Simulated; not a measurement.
LiVS₂, several self-consistent solutions

```yaml
crystal:
  lattice:
    - [3.38030, 0.00000, 0.00000]
    - [-3.38030, 5.85485, 0.00000]
    - [0.00000, 0.00000, 6.13810]
  atoms:
    - { symbol: Li, position: [0.00000, 0.00000, 0.50000] }
    - { symbol: V, position: [0.00000, 0.00000, 0.00000] }
    - { symbol: S, position: [0.33333, 0.33333, 0.23500] }
    - { symbol: S, position: [0.66667, 0.16667, 0.76500] }
    - { symbol: Li, position: [0.00000, 0.50000, 0.50000] }
    - { symbol: V, position: [0.00000, 0.50000, 0.00000] }
    - { symbol: S, position: [0.33333, 0.83333, 0.23500] }
    - { symbol: S, position: [0.66667, 0.66667, 0.76500] }
```

Computed with plane-wave PAW DFT: PBE with U_eff = 3.1 eV on V d (all-electron-ortho-atomic projectors), 420 eV cutoff, 8×4×4 Γ-centred mesh, fermi-dirac occupations of width 0.050 eV. The atoms are fixed and numbered as listed; spin is collinear, without spin-orbit coupling.

Different starts of the self-consistent cycle ended in different solutions. Their moments in μB:

| state | V2 | V6 | other atoms together | size of the net moment a cell |
| --- | --- | --- | --- | --- |
| A | 1.76 | 1.76 | -0.15 | 4.00 |
| B | 1.71 | -1.71 | 0.00 | 0.00 |
| C | 0.00 | 0.00 | 0.00 | 0.00 |

Site moments are taken in small spheres that don't touch (radius about 0.4 of the atom's shortest bond), so those of the magnetic atoms read low, and they needn't add up to the net moment. State C was run without spin polarisation.

Rank the states by energy at zero smearing.

State B (antiparallel, compensated) is lowest; A (parallel moments) lies 11.3 meV above it, C (without moments) lies 333 meV above it, all counted an atom of the cell.

What do states A and B say about the exchange?

Between A and B the moments keep their size (1.76 against 1.71 μB in the mean), so the difference mostly measures the exchange between the flipped sites: the antiparallel order gains 45 meV for each V atom. The nearest flipped pair stands 3.38 Å apart. Flipped pairs are linked through S; the widest V–S–V angle among the nearer links is 88°, at 3.38 Å between the metal atoms.

What does magnetism gain here?

333 meV an atom of the cell, or 1331 meV for each V atom, against state C, which has none. A run without spin would miss this and give wrong energies and forces. That state isn't the paramagnet, which keeps its moments, so this is no ordering energy, and a U raises it further by its penalty on part-filled orbitals.

The cell is that of a Crystallography Open Database entry, unchanged but doubled along one cell vector so that moments can oppose.

Caveats: only orders that fit this cell and collinear spins were tried, so the true order may need a larger cell or canted moments; atoms and cell are not relaxed, and each state would relax in its own way; the U is a value in common use, not computed for this crystal; at this level the entry's cell stands at +7 GPa (positive in compression); one start a pattern, so a lower state of the same pattern may exist; the nearest magnetic atoms form triangles, which frustrates antiparallel coupling, so the true order may be non-collinear or need another cell.
